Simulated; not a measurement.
## Defects and dopants in CdTe

Calculated with a plane-wave PAW code (scalar-relativistic, PAW set soft_2), not measured. The host crystal, relaxed (Kohn–Sham gap 0.58 eV):

```
Cd Te
1.0
     0.00000    3.31002    3.31002
     3.31002    0.00000    3.31002
     3.31002    3.31002    0.00000
Cd Te
1 1
Direct
  0.00000 0.00000 0.00000
  0.25000 0.25000 0.25000
```

Atoms are relaxed in small periodic supercells at the host's cell. Formation energies are those of the neutral defect, with atoms from and to the elements' standard states and no corrections; they are left out where an element with a U changes, an open 4f shell is known to end too high at times, atoms moved far or the cell holds a carrier in a band. Distances are those to the atoms of the nearest element, out to 1.25 times the shortest (mean and range); atoms of other elements can lie among them. They are left out where the atom moved off its site or the cell is too small to hold the shell. Moments under 0.05 μB aren't shown.

```csv
defect,method,host atoms,formation energy (eV),moment on the added atom (μB),"nearest element, host → defect (Å)",notes
Be on a Cd site,PBE,54,0.66,–,4 Te: 2.87 → 2.55,–
O on a Te site,PBE,32,0.05,–,4 Cd: 2.87 → 2.34,–
Na on a Cd site,PBE,32,–,–,4 Te: 2.87 → 3.01,a
Mg on a Cd site,PBE,54,?,–,?,–
S on a Te site,PBE,32,-0.13,–,4 Cd: 2.87 → 2.63,–
K on a Cd site,PBE,32,–,–,4 Te: 2.87 → 3.24,a
Ca on a Cd site,PBE,54,-1.68,–,4 Te: 2.87 → 3.03,–
Cu on a Cd site,PBE,32,–,0.19,4 Te: 2.87 → 2.65,a
Zn on a Cd site,PBE,32,0.07,–,4 Te: 2.87 → 2.72,–
```

Notes: a, the neutral cell holds a carrier in a band of the host.

What does the calculation give for the withheld row?

formation energy (eV): -0.82; nearest element, host → defect (Å): 4 Te: 2.87 → 2.83.

Among the PBE rows of 54 host atoms the formation energy rises in the order Ca on a Cd site (-1.68), Mg on a Cd site (-0.82), Be on a Cd site (0.66).

Caveats: atoms kept the symmetry of the start, so a distorted state could lie lower; small cells.

Timing: 29 of the runs behind this took 1.4 s to 5.6 min of wall time each (median 31 s), on 8 threads of Arm Neoverse V1 or Arm Neoverse V2. Among them: PBE cell relaxation (5 runs, 2 atoms), 1.7 to 2.9 s each; PBE phonon run (2 runs), 13 to 15 s each; PBE single point (5 runs, 32 to 54 atoms), 23 to 37 s each; PBE relaxation (12 runs, 32 to 54 atoms), 59 s to 5.6 min each. Launch command: `dft run input.yaml --threads 8 --pin off --max-ram 16384MiB --backend cpu --events-out ev --progress --plain --runs-dir out`. Each time covers all that its run computed. The machines were shared with other jobs. The program was a development build.
